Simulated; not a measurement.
# Stress against strain in BN

```xyz
4
Lattice="2.5040 0.0000 0.0000 -1.2520 2.1685 0.0000 0.0000 0.0000 6.6612" Properties=species:S:1:pos:R:3 pbc="T T T"
B     0.0000    1.4457    1.6653
B     1.2520    0.7228    4.9959
N     0.0000    1.4457    4.9959
N     1.2520    0.7228    1.6653
```

Atom numbers follow the list: B1, B2, N3, N4.

Conventional cell: a = 2.504 Å, b = 2.504 Å, c = 6.661 Å, α = 90.00°, β = 90.00°, γ = 120.00°. B (atom 1) has 3 N at 1.45 Å as nearest neighbours. N (atom 3) is surrounded by 3 B at 1.45 Å.

The cell is COD entry 9008997, as deposited and not checked against the literature; nothing was relaxed.

Method: DFT, PBE, all-electron LAPW, scalar-relativistic.

Settings: a Γ-centred 11×11×4 k mesh, Fermi–Dirac smearing of 0.02 eV, basis error target 1 meV/atom, no spin polarisation.

The strain is applied along the Cartesian axes of the cell as listed (the other components stay zero). Fractional coordinates are held (clamped ions).

σ is the change of stress from the unstrained cell, whose pressure is 3.29 GPa (positive in compression); in σ tension is positive, so slopes are stress–strain coefficients at that pressure.

Only quantities that a quadratic follows smoothly over the whole series are listed; rougher ones are left out.

```
    εzz  σzz (GPa)  σxx (GPa)
-0.0300      -1.17      -0.15
-0.0200      -0.74      -0.09
-0.0100      -0.35      -0.05
 0.0000       0.00       0.00
 0.0100       0.31       0.04
 0.0300       0.85       0.12
```

Q: Fit the series and read off the stiffness at zero strain.

A: Least-squares fits y = p0 + p1 x + p2 x² to the rows give σzz (GPa): p1 = 33.6, p2 = -180; σxx (GPa): p1 = 4.44, p2 = -14. So C33 = 34 GPa and C13 = 4 GPa, for these axes.

Q: One run, at εzz = 0.0200, is withheld. Predict its row.

A: The fits give 0.60, 0.08; the run gave 0.60, 0.08.

Run times: 7 timed runs behind this (inputs of 4 atoms) needed 10 to 28 s of wall time each (median 15 s), on one thread of Intel Xeon 6975P-C (Granite Rapids) or Intel Xeon Platinum 8488C (Sapphire Rapids), where recorded. Some hosts were shared, so the times are rough. The program was a development build.
